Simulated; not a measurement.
# How the vibrations of C change with volume

The calculation used DFT LDA, scalar-relativistic, plane waves, PAW. Plane waves to 420 eV; Γ-centred k mesh 12×12×12; fixed occupations. No spin polarisation. Phonons by linear response, acoustic sum rule imposed.

The cell, relaxed at this level:
```
CELL_PARAMETERS angstrom
0.00000 1.76587 1.76587
1.76587 0.00000 1.76587
1.76587 1.76587 0.00000
ATOMIC_POSITIONS crystal
C 0.50000 0.50000 0.50000
C 0.75000 0.75000 0.75000
```

Cells at 0.98 and 1.02 times the equilibrium volume were relaxed in shape and atoms as far as symmetry leaves them free; γ = −d ln ν / d ln V, modes matched by rank.

(1) Give the optical frequencies at Γ without the LO field (cm⁻¹) at the three volumes and the mode Grüneisen parameters.

(2) What pressures hold the two strained cells, and what bulk modulus follows?

(3) How does the gap respond?

(4) And the dielectric constants (a third of the trace)?

Answers

(1)
```json
{"0.98 V": "1351", "V": "1323", "1.02 V": "1297", "γ": "1.02", "degeneracy": "3"}
```

(2) 9.79 GPa at 0.98 V and -8.93 GPa at 1.02 V, so B = −dP/d ln V ≈ 468 GPa.

(3) It is 4.25, 4.20 and 4.15 eV at 0.98, 1 and 1.02 V: dE_g/d ln V = -2.5 eV.

(4) ε∞: 5.74, 5.77, 5.79; ε0: 5.7, 5.8, 5.8, in order of rising volume.

Cost: 6 runs of about 1.3 core-minutes in all, on Intel Xeon Platinum 8259CL (Skylake/Cascade Lake) (shared hosts).